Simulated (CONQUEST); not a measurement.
BaO2 under changes of volume

One of the cells (16.328 Å³/atom); the others are scaled copies at fixed shape and fractional positions:

```
CELL_PARAMETERS angstrom
3.80160 0.00000 0.00000
0.00000 3.80160 0.00000
0.00000 0.00000 6.77860
ATOMIC_POSITIONS crystal
Ba 0.00000 0.00000 0.00000
Ba 0.50000 0.50000 0.50000
O 0.00000 0.00000 0.60930
O 0.50000 0.50000 0.10930
O 0.00000 0.00000 0.39070
O 0.50000 0.50000 0.89070
```

* Program: CONQUEST 1.3
* Functional: PBE
* Potentials or basis: PseudoDojo NC PBE, DZP, grid of 40 × 40 × 72 points
* k mesh: 7 × 7 × 4
* Occupations: fermi-dirac, width 0.05 eV
* Spin: no spin polarisation

```tsv
volume (Å³/atom)	energy over the lowest point (meV/atom)	pressure (GPa)	gap on the mesh (eV)	largest force (eV/Å)
15.348	70.14	13.0	1.95	0.932
15.674	?	?	?	?
16.001	28.92	7.5	2.03	0.500
16.328	15.72	5.6	2.07	0.321
16.654	6.58	3.4	2.10	0.149
16.981	1.38	1.7	2.13	0.015
17.307	0.00	-0.2	2.16	0.172
```

What does the run at 15.674 Å³/atom give?

Energy over the lowest point 46.79 meV/atom; pressure 10.1 GPa; gap on the mesh 1.99 eV; largest force 0.706 eV/Å.

Worked out: A Birch-Murnaghan fit of order 3 (a polynomial in V^(-2/3)) to the other rows has its minimum at 17.28 Å³/atom with B0 = V·E''(V) = 87 GPa and B' = 3.4 at fixed shape and positions, which overstates the stiffness. It gives 47.05 meV/atom at 15.674 Å³/atom, against the run's 46.79, and -dE/dV = 10.1 GPa, against 10.1. A straight line through the other rows of the gap, of slope 1.74 eV per unit of ln V, gives 1.99 eV, against the run's 1.99.

Energies are extrapolated to zero smearing.

Caveats: spin-orbit coupling is left out, which moves the levels of the heavy elements; an odd mesh through Γ misses points on the zone boundary, where band edges often lie; the basis of atomic orbitals isn't converged, which shifts pressures, moduli and gaps.

Timing: 7 timed runs behind this (PBE equation of state) took 1.7 to 2.2 min of wall time each (median 2 min), on one thread of Intel Xeon 6975P-C (Granite Rapids). Launch command: `OMP_NUM_THREADS=1 Conquest`. The hosts were shared with other jobs, which can slow a run.
